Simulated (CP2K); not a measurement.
Mo2C:

```xyz
3
Lattice="3.0560 0.0000 0.0000 -1.5280 2.6466 0.0000 0.0000 0.0000 4.6390" Properties=species:S:1:pos:R:3 pbc="T T T"
Mo    1.5280    0.8822    3.4803
Mo    0.0000    1.7644    1.1587
C     0.0000    0.0000    2.3195
```

The cell comes from a database or a generator and needn't be the stable form of this composition.

Base run:

* Program: CP2K 2026.2
* Functional: r2SCAN
* Potentials or basis: POTENTIAL_UZH Mo GTH-SCAN-q14, C GTH-SCAN-q4; TZVP-MOLOPT-SCAN-GTH basis
* Density cutoff: 9184 eV
* k mesh: 10 × 10 × 6
* Occupations: fermi-dirac, width 0.0259 eV
* Spin: no spin polarisation

Its results: band gap on the k mesh none (metal or under the smearing width); pressure 2.7 GPa; largest force 0.187 eV/Å.

Question: The run is repeated on the same cell with these changes: functional from r2SCAN to TASK; occupations from fermi-dirac, width 0.0259 eV to fermi-dirac, width 0.01 eV. What comes out?

Answer: Band gap on the k mesh none (metal or under the smearing width); pressure 5.1 GPa; largest force 0.188 eV/Å.

Caveats: the basis of atomic orbitals isn't converged, which shifts pressures, moduli and gaps; the potentials were made for another functional, which shifts forces and pressure (some runs).

Not every run made on this cell is shown here.

Wall times with 3 atoms in the input: r2SCAN band structure, 4.2 min; TASK band structure, 4.7 min. They ran on one thread of Arm Neoverse V2. Launch command: `OMP_NUM_THREADS=1 cp2k.psmp -i mo2c_bands.inp -o mo2c_bands.out`. The times give a sense of scale, and aren't a controlled comparison. The hosts were shared with other jobs, which can slow a run.
